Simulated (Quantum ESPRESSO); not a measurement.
## TiAu: equation of state with LDA

The system is TiAu.

```
CELL_PARAMETERS angstrom
2.98648 0.00000 0.00000
-1.49324 2.58636 0.00000
0.00000 0.00000 4.55402
ATOMIC_POSITIONS crystal
Au 0.33333 0.66667 0.50000
Ti 0.00000 0.00000 0.00000
```

Measurements of this composition are mostly on another form, of space group No. 51.

* Program: Quantum ESPRESSO 7.5
* Task: equation of state
* Functional: LDA
* Potentials or basis: GBRV 1.5 LDA
* Cutoff: 612 eV
* Density cutoff: 4898 eV
* k mesh: 10 × 10 × 6
* Occupations: fermi-dirac, width 0.05 eV
* Spin: no spin polarisation
* Form of the LDA correlation: PZ81
* Mixing beta: 0.5
* Most SCF iterations: 120
* SCF threshold: 4e-10 Ry

| Item | Value |
| --- | --- |
| Equilibrium volume | 16.14 Å³/atom (rough: see the caveat) |
| Bulk modulus at fixed shape and positions | 166 GPa (rough) |

Energy against volume, from the lowest point:
```
volume (Å³/atom)  energy (meV/atom)
          16.533               0.00
          16.884              11.54
          17.236              29.13
          17.588              51.96
          17.940              79.42
          18.291             110.90
          18.643             145.91
```

All runs of the series together: 2.2 min on 2 threads of Arm Neoverse V2, on a shared host.

Caveat: the minimum lies near or beyond the end of the volumes run; the cell was scaled at fixed shape and fractional positions, which overstates the stiffness of a crystal with free parameters, most of all of layers and chains. The run has no spin-orbit coupling, so splittings on Au are missing.
